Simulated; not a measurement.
SCF convergence of Ni₃Sn against the mixing preconditioner

Computed with DFT PBE, scalar-relativistic, plane waves, PAW.

```xyz
4
Lattice="0.0000 2.9900 2.9900 2.9900 0.0000 2.9900 2.9900 2.9900 0.0000" Properties=species:S:1:pos:R:3 pbc="T T T"
Ni    2.9900    2.9900    2.9900
Ni    1.4950    1.4950    1.4950
Ni    4.4850    4.4850    4.4850
Sn    0.0000    0.0000    0.0000
```

```
plane-wave cutoff : 420 eV
Γ-centred k-mesh  : 12×12×12
occupation rule   : Gaussian smearing, 0.1 eV
spin treatment    : unpolarised
```

Each run starts from superposed atomic densities and uses the program's default quasi-Newton mixer with a history of 8, at most 120 iterations and the default threshold on the density residual; only the mixing preconditioner differs.

```csv
mixing preconditioner,iterations,converged,"density residual (eV) at iterations 1, 3, 5"
kerker,12,yes,11 0.91 0.1
kerker-dos,12,yes,11 0.84 0.086
ldos,10,yes,11 2.4 0.0011
resta,10,yes,11 0.81 0.044
```

Cost: 4 runs of about 0.72 core-minutes in all, on Arm Neoverse V1 (shared hosts).